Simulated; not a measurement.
Runs of the program on MnBr2. The structure is trigonal, space group R-3m (No. 166). Conventional cell: a = 3.875 Å, b = 3.875 Å, c = 19.810 Å, α = 90.00°, β = 90.00°, γ = 120.00°. Around Br (site symmetry 3m) lie 3 Mn at 2.70 Å. Around Mn (site symmetry -3m) lie 6 Br at 2.70 Å. The cell comes from a database or a generator and needn't be the stable form of this composition.

```csv
level,U,hubbard projectors,double counting,gap on the mesh (eV),pressure (GPa),moment (μB),largest force (eV/Å)
r2SCAN+U,Mn d U = 1 eV,ortho-atomic (the default),fll (the default),3.13,0.3,5.00,0.07
r2SCAN+U,Mn d U = 8 eV,ortho-atomic (the default),fll (the default),4.25,2.5,5.00,0.39
r2SCAN+U,Mn d U = 3 eV,ortho-atomic (the default),fll (the default),4.02,1.0,5.00,0.17
r2SCAN+U,Mn d U = 4 eV,ortho-atomic (the default),fll (the default),(c),1.3,5.00,0.22
r2SCAN+U,Mn d U = 6 eV,ortho-atomic (the default),fll (the default),4.19,(b),5.00,(a)
r2SCAN,-,-,-,2.60,-0.1,5.00,0.02
r2SCAN+U,Mn d U = 2 eV,ortho-atomic (the default),fll (the default),3.62,0.7,5.00,0.12
r2SCAN+U,Mn d U = 5 eV,ortho-atomic (the default),fll (the default),4.14,1.7,5.00,0.27
```

Alike in all rows: task band structure; potentials or basis built-in PAW; spin collinear, ferromagnetic start; cell as given; k mesh 8 × 8 × 8; cutoff (eV) 500; smearing fermi-dirac 0.05 eV.

Task: Estimate the missing entries.

Result: (a) 0.31; (b) 2.0; (c) 4.09.

Caveats: the magnetic or orbital state may not be the lowest; the PAW data sets come from PBE, with cores solved anew for the run's functional, which leaves a small shift of forces and pressure.

A k mesh can miss the band edges, and the runs leave out spin-orbit coupling on Br.

Runs at the PBE level aren't shown here.

Wall times with 3 atoms in the input: r2SCAN+U band structure (7 runs), 32 to 39 s each; r2SCAN band structure, 42 s. They ran on 2 threads of Intel Xeon Platinum 8259CL (Skylake/Cascade Lake). Launch command: `dft run input.yaml --threads 2 --pin off --max-ram 5632MiB --backend cpu --events-out ev --progress --plain --runs-dir out`. The times give a sense of scale, and aren't a controlled comparison. The hosts were shared, so the times are rough. The program was a development build.
